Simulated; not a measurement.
**Tl, one cell by several methods**

```
Tl
1.0
     3.45600    0.00000    0.00000
    -1.72800    2.99298    0.00000
     0.00000    0.00000    5.52500
Tl
2
Direct
  0.33333 0.66667 0.25000
  0.66667 0.33333 0.75000
```

Atom numbers follow the list: Tl1, Tl2.

Structure: COD 9008519, as refined from experiment and not relaxed.

No spin–orbit coupling, which matters for the heavy atoms here.

Methods: DFT, r2SCAN, PAW with the program's default frozen-core files, scalar-relativistic; DFT, r2SCAN, all-electron LAPW, scalar-relativistic.

For PAW: a Γ-centred 11×11×6 k mesh, Fermi–Dirac smearing of 0.05 eV, cutoff 500 eV, no spin polarisation; the PAW files were made with PBE, and the program remakes their frozen cores for this functional. LAPW targets a basis error of 0.5 meV/atom. The runs share mesh, smearing and spin set-up. Plane-wave (PAW) pressures include the program's estimate of the Pulay term.

Stress and pressure are positive in compression.

Levels count from the Fermi level.

| quantity | PAW | LAPW |
| --- | --- | --- |
| pressure (GPa) | 1.88 | 1.89 |
| highest filled level at Γ (eV) | -2.887 | -2.887 |
| lowest empty level at Γ (eV) | 8.234 | 8.234 |
| highest filled level at A (eV) | -8.952 | -8.950 |
| lowest empty level at A (eV) | 3.514 | 3.514 |
| highest filled level at K (eV) | -1.284 | -1.284 |
| lowest empty level at K (eV) | 1.867 | 1.867 |

Cost: of two timed runs behind this (inputs of 2 atoms), the shorter took 16 s of wall time and the longer 39 s, on one thread of Arm Neoverse V1. Launch command: `dft run input.yaml --threads 1 --pin off --max-ram 2048MiB --backend cpu --events-out ev --progress --plain --runs-dir out`. The hosts were shared with other jobs. The program was a development build.
